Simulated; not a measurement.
**The polar optical mode of GaP at 1 GPa, worked through**

Theory: DFT PBE, scalar-relativistic, plane waves, PAW. Cutoff 420 eV, 8×8×8 k-points (Γ-centred), fixed occupations. No spin polarisation. Phonons by linear response, acoustic sum rule imposed.

The cell, relaxed at 1 GPa:
Space group F-43m (No. 216). a = 5.483 Å, b = 5.483 Å, c = 5.483 Å, α = 90.00°, β = 90.00°, γ = 90.00°
| atom | site | symmetry | x | y | z |
| --- | --- | --- | --- | --- | --- |
| Ga | 4a | -43m | 0.0000 | 0.0000 | 0.0000 |
| P | 4c | -43m | 0.2500 | 0.2500 | 0.2500 |

The run warned that the force constants aren't converged on this k mesh, so the frequencies and all that is formed from them are rough.

Linear response gives ν_TO = 350.1 cm⁻¹, Born charges ±2.176 e (positive on Ga) and ε∞ = 10.515. The primitive cell holds 41.205 Å³, and the masses are 69.723 and 30.974 amu.

**Question.** Find ν_LO and the static dielectric constant.

**Answer.** The long-wave field adds a restoring force: ω_LO² − ω_TO² = Z*²e²/(ε_vac ε∞ μV). In these units ν_LO² − ν_TO² = 4.92064×10⁷ Z*²/(μ V ε∞) cm⁻², with μ = m₁m₂/(m₁ + m₂) = 21.446 amu: 25084 cm⁻². So ν_LO = √(350.1² + 25084) = 384.2 cm⁻¹, and the run gives 384.2. Lyddane–Sachs–Teller then gives ε0 = ε∞ (ν_LO/ν_TO)² = 12.67, against 12.67 in the run (it forms both from the same three quantities, so the match checks the arithmetic only). Between ν_TO and ν_LO the dielectric function is negative and an undamped crystal reflects fully: a reststrahlen band from 26.0 to 28.6 μm.

**Question.** What do the Clausius–Mossotti polarisability and the Szigeti charge come to?

**Answer.** With the Lorentz local field, α = (3V/4π)(ε∞ − 1)/(ε∞ + 2) = 7.48 Å³ for the pair, and e_S = 3Z*/(ε∞ + 2) = 0.52 e. The Born charge includes the electrons' response to the dipole's own local field, and e_S takes that enhancement out. The Lorentz field assumes point-like polarisable ions, a poor picture once ε∞ is this large, since the electron clouds then overlap or are shared, so both numbers are formal here.

**Question.** How strongly does a slow electron couple to the LO mode?

**Answer.** For one isotropic parabolic band, Fröhlich's constant is α_F = (1/ε∞ − 1/ε0) √(m* Ry/ħω_LO), with Ry = 13.606 eV, ħω_LO = 47.6 meV and m* in free-electron masses: α_F = 0.0162 × 16.90 × √m* = 0.27 √m*. The band mass isn't part of this run; for m* = 0.1, 0.3 and 1 it gives 0.09, 0.15, 0.27. In weak coupling the polaron lies α_F ħω_LO below the band edge (7 meV at m* = 0.3) with a mass m*(1 + α_F/6); past α_F of about 5 or 6 that expansion fails. A semilocal functional's ε∞ tends to be too large, which taken alone lowers α_F.

Cost: 1 run of about 0.74 core-minutes, on Intel Xeon Platinum 8488C (Sapphire Rapids) (shared hosts).

GaP comes out as a weakly polar semiconductor: most of the static dielectric constant, 10.515 of 12.67, is electronic, and the lattice adds little. The sp³ bonds are largely covalent and their electrons highly polarisable, so they screen the long-range field that separates the LO from the TO mode. The Born charge of 2.176 e doesn't contradict this, since it measures the charge that flows as the bonds are distorted, not the static charge on the ions.

The same screening keeps the Fröhlich coupling weak for all three trial masses, which favours a large, mobile polaron over a self-trapped one. The TO frequency lies below the measured ambient value, although pressure should raise it. PBE's underbinding is a probable contributor, as the compressed cell is still larger than the real crystal at ambient pressure.

Electrons in GaP occupy anisotropic valleys near X, so the single-band coupling gives only a scale, and it says nothing about intervalley scattering, which also limits their mobility.
